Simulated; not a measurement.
## Si under changes of volume

One of the cells (13.979 Å³/atom); the others are scaled copies at fixed shape and fractional positions:

```
CELL_PARAMETERS angstrom
-1.62691 1.62691 1.32033
1.62691 -1.62691 1.32033
1.62691 1.62691 -1.32033
ATOMIC_POSITIONS crystal
Si 0.00000 0.00000 0.00000
```

This isn't the form of Si at room conditions, which is diamond.

- Program: an electronic-structure code
- Functional: HSE06
- Potentials or basis: built-in PAW
- Cutoff: 420 eV (not typed: the program's choice for these potentials)
- k mesh: 8 × 8 × 8
- Occupations: fermi-dirac, width 0.05 eV
- Spin: no spin polarisation

```csv
volume (Å³/atom),energy over the lowest point (meV/atom),pressure (GPa)
13.140,29.58,8.8
13.420,16.24,6.4
13.699,6.79,4.1
13.979,1.51,1.9
14.258,0.00,-0.1
14.538,1.85,-1.9
14.818,?,?
```

Problem. What does the run at 14.818 Å³/atom give?

Solution. Energy over the lowest point 6.67 meV/atom; pressure -3.5 GPa.

Worked out: A Birch-Murnaghan fit of order 3 (a polynomial in V^(-2/3)) to the other rows has its minimum at 14.24 Å³/atom with B0 = V·E''(V) = 104 GPa (rough, since the energies scatter) at fixed shape and positions, which overstates the stiffness. It gives 7.18 meV/atom at 14.818 Å³/atom, against the run's 6.67, and -dE/dV = -4.0 GPa, against -3.5.

Energies are extrapolated to zero smearing.

Caveats: all runs use coarse meshes; the PAW data sets come from PBE, with cores solved anew for the run's functional, which leaves a small shift of forces and pressure; the thresholds are loose for stress.

Time and hardware: 7 timed runs behind this (HSE06 single point) took 11 to 16 s of wall time each (median 14 s), on one NVIDIA H100 GPU, with 2 threads of AMD EPYC 7R13 (Zen 3). The hosts were shared, and the program was a development build.
